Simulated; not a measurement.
## MgO2 under changes of volume

One of the cells (10.390 Å³/atom); the others are scaled copies at fixed shape and fractional positions:

```
Mg O
1.0
     1.60476    0.92651    3.49398
    -1.60476    0.92651    3.49398
     0.00000   -1.85302    3.49398
Mg O
1 2
Cartesian
  0.0000 0.0000 0.0000
  0.0000 0.0000 5.9874
  0.0000 0.0000 4.4945
```

The cell comes from a database or a generator and needn't be the stable form of this composition.

| Quantity | Value |
| --- | --- |
| Program | unnamed code |
| Functional | PBEsol |
| Potentials or basis | all-electron LAPW, scalar-relativistic |
| Cutoff | 552 eV (chosen from the basis error) |
| Basis error allowed | 0.002 eV/atom |
| k mesh | 10 × 10 × 10 |
| Occupations | fermi-dirac, width 0.05 eV |
| Spin | no spin polarisation |

```tsv
volume (Å³/atom)	energy over the lowest point (meV/atom)	pressure (GPa)	gap on the mesh (eV)	largest force (eV/Å)
9.766	2.70	3.7	2.62	0.001
9.974	0.00	0.5	2.49	0.108
10.182	1.15	-2.3	2.36	0.208
10.390	5.76	-4.8	2.24	0.300
10.598	13.48	-7.1	2.12	0.386
10.805	?	?	?	?
11.013	37.00	-10.9	1.90	0.542
```

Task: What does the run at 10.805 Å³/atom give?

Result: Energy over the lowest point 23.99 meV/atom; pressure -9.1 GPa; gap on the mesh 2.01 eV; largest force 0.467 eV/Å.

Worked out: A Birch-Murnaghan fit of order 3 (a polynomial in V^(-2/3)) to the other rows has its minimum at 10.01 Å³/atom with B0 = V·E''(V) = 140 GPa and B' = 4.1 at fixed shape and positions, which overstates the stiffness. It gives 23.95 meV/atom at 10.805 Å³/atom, against the run's 23.99, and -dE/dV = -9.1 GPa, against -9.1. A straight line through the other rows of the gap, of slope -6 eV per unit of ln V (its deformation potential), gives 2.01 eV, against the run's 2.01.

Energies are extrapolated to zero smearing.

A mesh can miss the band edges.

Run times: 7 timed runs behind this (PBEsol single point; inputs of 3 atoms) needed 19 to 20 s of wall time each (median 20 s), on 2 threads of Arm Neoverse V1. Launch command: `dft run input.yaml --threads 2 --pin off --max-ram 6144MiB --backend cpu --events-out ev --progress --plain --runs-dir out`. The hosts were shared, so the times are rough. The program was a development build.
